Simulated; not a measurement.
The cell is COD entry 1527508, as deposited and not checked against the literature; nothing was relaxed.

NaCuO2: DFT, PBE, PAW with the program's default frozen-core files, scalar-relativistic.

Command: `dft run input.yaml --threads 1 --pin off --max-ram 4096MiB --backend cpu --events-out ev --progress --plain --runs-dir out` The run took 79 s on 1 thread of Arm Neoverse V1, on a shared host, peak memory 0.69 GiB.

```yaml
crystal:
  lattice:
    - [3.1770277081, -1.374, 0.0]
    - [3.1770277081, 1.374, 0.0]
    - [-3.1215948533, 0.0, 5.24582714]
  atoms:
    - { symbol: Na, position: [0.5, 0.5, 0.5] }
    - { symbol: Cu, position: [0.0, 0.0, 0.0] }
    - { symbol: O, position: [0.655, 0.655, 0.23] }
    - { symbol: O, position: [0.345, 0.345, 0.77] }
kpoints:
  mp_grid: { grid: [16, 16, 8] }
  band_path:
    path:
      - [0.0, 0.0, 0.0]
      - [-0.313317243, 0.313317243, 0.0]
      - [-0.686682757, -0.313317243, 0.0]
      - [-0.5, -0.5, 0.0]
      - [0.0, 0.0, 0.0]
      - [-0.5, -0.5, 0.5]
      - [-0.7203859503, -0.2796140497, 0.5]
      - [-0.2796140497, 0.2796140497, 0.5]
      - [0.0, 0.0, 0.5]
    npoints: 14
scf:
  occupations: { method: fermi_dirac, width: 0.05 }
hamiltonian:
  xc: pbe
  pseudopotentials: { kind: paw }
output:
  forces: true
  stress: true
  eigenvalues: true
  efg: { contact_densities: true }
  populations: true
  bader: true
  dos: { projected: true, de: 0.2, e_range: [-14, 8] }
  write_density: true
  write_potential: true
  elf: true
  volumetric_format: npy
```

Output:

```
Engine: dft
Pseudopotentials: kind: paw
Pseudopotential: Na, paw, valence charge 9, recommended cutoff 420 eV (normal)
Pseudopotential: Cu, paw, valence charge 19, recommended cutoff 420 eV (normal)
Pseudopotential: O, paw, valence charge 6, recommended cutoff 420 eV (normal)
Functional definition: PBE
  parameter kappa = 0.804
  parameter beta = 0.06672455060314922
  exchange = pbe_x(kappa = kappa, mu = beta*pi^2/3)
  correlation = pbe_c(beta = beta)
Crystal: 4 atoms, lattice volume = 45.799 Å³
Basis set: ecut = 420 eV, 897 PW (Γ), exchange–correlation on 48×48×90 points (8 copies of the dense FFT grid, shifted against one another)
Bands: 24, of which v1, the nominal top of the filled ones, is band 20 counted from 1 (19 counted from 0)
Symmetry: 4 space group operations
Space group: C2/m (ITA 12), of the structure as read, at distance tolerance 3.6e-5 Å
k-points: 554 of 2048
Non-local potential: Na, projectors of the file, l = 0: 3, l = 1: 2, l = 2: 1
Non-local potential: Cu, projectors of the file, l = 0: 3, l = 1: 2, l = 2: 3, l = 3: 1
Non-local potential: O, projectors of the file, l = 0: 2, l = 1: 2, l = 2: 1
PAW form: soft (Blöchl's): semilocal exchange-correlation on the pseudo side does not see the compensation charge
PAW one-centre angular grid: Na, 110 points (default); XC on 64 Gauss nodes
PAW one-centre angular grid: Cu, 590 points (default); XC on 64 Gauss nodes
PAW one-centre angular grid: O, 110 points (default); XC on 64 Gauss nodes
Initial density: superposition of atomic densities (neutral atoms: chi_scale 0, normalization atom), corrected by the library's trained network
Initial wavefunctions: pseudopotential atomic-orbital guess
Functional: x = pbe(κ = 0.804, μ = 0.2195149727645171), c = pbe(β = 0.06672455060314922)
SCF iter   1: F=—  HF=-9245.427777 eV  |F-HF|=—  |Δ(HF+E_count)|=         —  Δρ=7.41e-3  dr2=1.38e-2  ethr=1.77e-3  ⟨swp⟩=5.9  Hψ=55212  notcnv=0
preconditioner: auto → Resta (q_TF=auto, 2.667 Å⁻¹)  ε∞=4.9  [insulator: Δε(μ)=0.535 eV  Ē_g=15.263 eV  σ=0.050 eV  W_gap=0.99  n_scr=18 (ndim 8)  ℏωp=30.1 eV  f_vac=0.077  D(μ)=0.01/eV (n_scr^D=0)  ε∞_Penn≈4.9]
SCF iter   2: F=—  HF=-9245.427833 eV  |F-HF|=—  |Δ(HF+E_count)|=   5.56e-5  Δρ=7.19e-3  dr2=1.33e-2  ethr=3.44e-5  ⟨swp⟩=2.0  Hψ=26381  notcnv=0
SCF iter   3: F=—  HF=-9245.425672 eV  |F-HF|=—  |Δ(HF+E_count)|=   2.16e-3  Δρ=3.09e-3  dr2=2.31e-3  ethr=3.32e-5  ⟨swp⟩=2.0  Hψ=20525  notcnv=0
SCF iter   4: F=—  HF=-9245.425264 eV  |F-HF|=—  |Δ(HF+E_count)|=   4.08e-4  Δρ=7.89e-4  dr2=1.41e-4  ethr=5.78e-6  ⟨swp⟩=1.7  Hψ=17643  notcnv=0
SCF iter   5: F=—  HF=-9245.425261 eV  |F-HF|=—  |Δ(HF+E_count)|=   3.47e-6  Δρ=2.23e-4  dr2=1.68e-5  ethr=3.53e-7  ⟨swp⟩=2.1  Hψ=20401  notcnv=0
SCF iter   6: F=—  HF=-9245.425284 eV  |F-HF|=—  |Δ(HF+E_count)|=   2.33e-5  Δρ=6.98e-5  dr2=1.78e-6  ethr=4.21e-8  ⟨swp⟩=2.0  Hψ=20189  notcnv=0
SCF iter   7: F=—  HF=-9245.425284 eV  |F-HF|=—  |Δ(HF+E_count)|=   2.37e-7  Δρ=3.68e-5  dr2=4.97e-7  ethr=4.45e-9  ⟨swp⟩=2.0  Hψ=18995  notcnv=0
SCF iter   8: F=-9245.425284 eV  HF=-9245.425284 eV  |F-HF|=6.46e-8  |Δ(HF+E_count)|=   1.09e-7  Δρ=1.43e-5  dr2=7.70e-8  ethr=2.50e-10  ⟨swp⟩=6.0  Hψ=81687  notcnv=0
SCF 1 converged in 8 iterations: F = -9245.425284 eV  dr2 = 7.70e-8
  greatest PAW one-centre occupation: 1.000 electrons in one spin orbital (limit 2), on the Cu atom at site 1 (counted from 0), in its partial waves of l = 0
NSCF: frozen V_eff on 113 k-points
SCF converged after 8 iterations
Free energy (F): -9245.425284 eV
Harris-Foulkes:  -9245.425284 eV  (|F-HF|=6.46e-8)
Internal energy: -9245.425067 eV  (E = F + TS)
E sigma→0 (E₀):  -9245.425176 eV
Entropy (-TS):   -0.000217 eV (-0.054 meV/atom)
Fermi energy:    7.128558 eV
--- Per-component energies (eV) ---
  E_band       = -726.082492
  E_kinetic    = 766.812593
  E_local      = -7259.448403  (includes V_loc(G=0)·N_el)
  E_nonlocal   = 590.582271
  E_hartree    = 3035.021129
  E_xc         = -276.485682
  E_vxc        = -354.383619  (∫ρ·V_xc dr)
  E_paw        = -2229.667859  (= ΣΔE_a)
  E_vpaw       = -539.710501  (= ΣTr[D̂ρ^β])
  E_aug_tail   = 0.004974  (compensation charges beyond the density's cutoff)
  E_ewald      = -3872.244090
  E_smearing   = -0.000217  (= −TS)
  E_closure    = -0.000000  (closes the sum)
  Σ components = -9245.425284   (vs F -9245.425284, Δ=0.00e0)
--- Forces (eV/Å), atoms counted from 1 ---
  atom   1  Na     0.00000000     0.00000000     0.00000000
  atom   2  Cu    -0.00000000     0.00000000     0.00000000
  atom   3  O      0.07336909     0.00000000    -0.15797090
  atom   4  O     -0.07336909    -0.00000000     0.15797090
  max |Σ_I F_I| component: 1.39e-17 eV/Å
--- Stress (GPa, compression-positive) ---
        4.104556       0.000000      -1.510708
        0.000000       3.076817       0.000000
       -1.510710       0.000000       2.008823
  P = ⅓ Tr σ = 3.0634 GPa (30.634 kbar)
--- PAW observables at the nuclei: V_zz in 10²¹ V/m², potentials from the cell's mean, atoms counted from 1 ---
  atom   1  Na V_zz =    +1.849049   η = 0.4981   by run symmetry: allowed
            electrostatic potential = -980.125918 V   contact ρ = 5904.728487 e/Å³
  atom   2  Cu V_zz =   -14.387778   η = 0.1358   by run symmetry: allowed
            electrostatic potential = -3751.742678 V   contact ρ = 147565.714755 e/Å³
  atom   3  O  V_zz =   -11.977071   η = 0.0861   by run symmetry: allowed
            electrostatic potential = -621.485429 V   contact ρ = 2158.411133 e/Å³
  atom   4  O  V_zz =   -11.977071   η = 0.0861   by run symmetry: allowed
            electrostatic potential = -621.485429 V   contact ρ = 2158.411133 e/Å³
--- Band table (eV; the first three rows and the last of 554) ---
  k-point 0: bands = ["-106.0644", "-63.7616", "-63.7386", "-62.6836", "-42.7689", "-14.7407", "-14.6287", "-14.6053", "-11.3146", "-9.9309", "0.8317", "1.6305", "3.4227", "4.2213", "4.5766", "4.9227", "5.1529", "5.4737", "5.8167", "6.7959", "8.6472", "10.9135", "15.0990", "16.8687"]
  k-point 1: bands = ["-106.0644", "-63.7616", "-63.7386", "-62.6836", "-42.7689", "-14.7430", "-14.6287", "-14.6053", "-11.2854", "-9.9667", "0.9054", "1.6335", "3.4259", "4.2231", "4.5767", "4.8917", "5.1549", "5.4596", "5.6836", "6.8075", "8.6625", "11.0771", "14.8105", "17.1741"]
  k-point 2: bands = ["-106.0644", "-63.7616", "-63.7386", "-62.6836", "-42.7689", "-14.7487", "-14.6288", "-14.6053", "-11.2081", "-10.0597", "1.0975", "1.6407", "3.4350", "4.2294", "4.5768", "4.7708", "5.1581", "5.4142", "5.4262", "6.8288", "8.6990", "11.4963", "14.2388", "17.7551"]
  k-point 553: bands = ["-106.0644", "-63.7617", "-63.7386", "-62.6849", "-42.7644", "-14.7978", "-14.6681", "-14.6130", "-10.9551", "-9.9174", "1.1031", "1.6065", "2.8335", "2.8766", "4.5051", "4.6828", "5.3366", "5.6743", "5.6809", "6.4674", "8.6219", "13.5319", "15.2452", "16.0394"]
--- Löwdin populations: 4 sites ---
  site symbol       q [e]
     0     Na      8.2638
     1     Cu     17.7609
     2      O      6.8911
     3      O      6.8911
  spilling = 0.004828 (of n_electrons = 40.000000)
--- Bader charges: 4 sites ---
  site symbol  charge [e]  shift [e]
     0     Na      0.8610     0.0006
     1     Cu      1.1715     0.0103
     2      O     -1.0162     0.0049
     3      O     -1.0162     0.0049
  estimated error of the sums over rays = 3.6e-4 e
```

populations.tsv:

```
# site	symbol	l	j	q
# orbitals = lowdin
# n_electrons = 40.000000
# spilling = 0.004828
0	Na	0_2S	-	1.980078
0	Na	0_3S	-	0.288404
0	Na	1_2P	-	5.995300
1	Cu	0_3S	-	1.995089
1	Cu	0_4S	-	0.567485
1	Cu	1_3P	-	5.998075
1	Cu	2_3D	-	9.200233
2	O	0_2S	-	1.841636
2	O	1_2P	-	5.049468
3	O	0_2S	-	1.841636
3	O	1_2P	-	5.049468
```

bader_charges.tsv:

```
# site	symbol	x_ang	y_ang	z_ang	partial_charge_e	electrons	volume_ang3	relative_density_drop	shared_charge_e	partial_wave_shift_e
# quadrature_error_electrons = 3.6e-4
0	Na	1.6162	0.0000	2.6229	0.86100	10.13900	7.89	-	0.86100	0.00059
1	Cu	0.0000	0.0000	0.0000	1.17146	27.82854	10.51	-	1.17146	0.01031
2	O	3.4439	0.0000	1.2065	-1.01624	9.01624	13.70	-	-1.01624	0.00486
3	O	-0.2115	0.0000	4.0393	-1.01622	9.01622	13.70	-	-1.01622	0.00486
```
